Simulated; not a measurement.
A plane-wave DFT run (scalar-relativistic PAW potentials unless the input names others): input and command.

```yaml
crystal:
  lattice:
    - [7.4615370677, 0.0, 0.0]
    - [0.0, 7.4450531707, 0.0]
    - [0.0, 0.0, 26.802056976]
  atoms:
    - { symbol: Zr, position: [0.375, 0.5, 0.3171398377], spin: 2.0 }
    - { symbol: Zr, position: [0.375, 0.0, 0.3171398377] }
    - { symbol: Zr, position: [0.875, 0.5, 0.3171398377] }
    - { symbol: Zr, position: [0.875, 0.0, 0.3171398377] }
    - { symbol: Si, position: [0.125, 0.25, 0.341878143] }
    - { symbol: Si, position: [0.125, 0.75, 0.341878143] }
    - { symbol: Si, position: [0.625, 0.25, 0.341878143] }
    - { symbol: Si, position: [0.625, 0.75, 0.341878143] }
    - { symbol: Si, position: [0.375, 0.75, 0.3995385416] }
    - { symbol: Si, position: [0.375, 0.25, 0.3995385416] }
    - { symbol: Si, position: [0.875, 0.75, 0.3995385416] }
    - { symbol: Si, position: [0.875, 0.25, 0.3995385416] }
    - { symbol: Zr, position: [0.125, 0.5, 0.4242768469] }
    - { symbol: Zr, position: [0.125, 0.0, 0.4242768469] }
    - { symbol: Zr, position: [0.625, 0.5, 0.4242768469] }
    - { symbol: Zr, position: [0.625, 0.0, 0.4242768469] }
    - { symbol: Zr, position: [0.375, 0.75, 0.5023478936] }
    - { symbol: Zr, position: [0.375, 0.25, 0.5022425909] }
    - { symbol: Zr, position: [0.875, 0.75, 0.5027225333] }
    - { symbol: Zr, position: [0.875, 0.25, 0.5023234466] }
    - { symbol: Si, position: [0.1222232694, 0.4991985561, 0.5267211094] }
    - { symbol: Si, position: [0.1222232694, 0.0008014439, 0.5267211094] }
    - { symbol: Si, position: [0.6277767306, 0.4991985561, 0.5267211094] }
    - { symbol: Si, position: [0.6277767306, 0.0008014439, 0.5267211094] }
    - { symbol: Si, position: [0.375, 0.0019724324, 0.5883744054] }
    - { symbol: Si, position: [0.375, 0.4980275676, 0.5883744054] }
    - { symbol: Si, position: [0.875, -0.0015074486, 0.6005884509] }
    - { symbol: Si, position: [0.875, 0.5015074486, 0.6005884509] }
    - { symbol: Zr, position: [0.1242130375, 0.75, 0.6031327205] }
    - { symbol: Zr, position: [0.1201664012, 0.25, 0.6041499123] }
    - { symbol: Zr, position: [0.6257869625, 0.75, 0.6031327205] }
    - { symbol: Zr, position: [0.6298335988, 0.25, 0.6041499123] }
    - { symbol: K, position: [0.875, 0.75, 0.7192185055] }
basis:
  ecutwfc: 420
kpoints:
  mp_grid: { grid: [4, 4, 1] }
hamiltonian:
  xc: pbe
  dispersion: d3bj
scf:
  occupations: { method: gaussian, width: 0.1 }
  max_iter: 80
output:
  forces: true
  eigenvalues: true
efield:
  axis: 3
  dipole_correction: true
  ramp_width: 0.04
```

```bash
dft run input.yaml --threads 4 --pin off --max-ram 10240MiB --backend cpu --events-out ev --progress --plain --runs-dir out
```

Q: Will this input run?

A: The program refuses it, because of a moment without spin polarisation (crystal.atoms[0].spin: not typed → 2.0). Without that key it is accepted.

Abridged log:
```
Error: inconsistent input (magnetization.spin_polarized): false but per-atom `spin:`, `per_species`, `initial_magnetization`, `magnetic_field`, or `spin_locking` is set
```